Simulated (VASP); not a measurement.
MnI2, 6 atoms in the cell. The cell holds a slab with vacuum, 6 atoms: a = 4.160 Å, b = 4.160 Å, c = 25.230 Å, α = 90.00°, β = 90.00°, γ = 120.00°. 

| Property | Result |
| --- | --- |
| Program | VASP 6.6.1 |
| Task | relaxation of the atoms |
| Functional | PBE |
| Dispersion | D3 |
| Potentials or basis | VASP PAW PBE potentials, release 64 (I, Mn_pv) |
| Cutoff | 520 eV |
| k mesh | 5 × 5 × 1 |
| Occupations | fermi-dirac, width 0.05 eV |
| Spin | collinear spin, ferromagnetic start |
| Starting moments | [0.0, 0.0, 0.0, 0.0, 4.0, 4.0] μB |
| Dipole correction | yes |
| Atoms held fixed (from 0) | [0, 4, 1] |
| Further INCAR settings | ALGO = Normal; EDIFF = 1e-07; IBRION = 2; EDIFFG = -0.02; NSW = 40 |

Potentials or basis: VASP PAW PBE potentials, release 64 (I, Mn_pv).

Run with:

```sh
$ cat potpaw_PBE.64/I/POTCAR potpaw_PBE.64/Mn_pv/POTCAR > POTCAR
$ mpirun -np 1 vasp_std > vasp.out
```

Hardware: 1 thread of AMD EPYC 7R13 Processor (Zen 3), on a shared host.

Question: How long does it take, and how much memory?

Answer: It took 16 min on 1 thread of AMD EPYC 7R13 Processor (Zen 3) (shared host), peak memory 0.64 GiB. Counts: scf iterations 97, k points 5, ion steps 5.
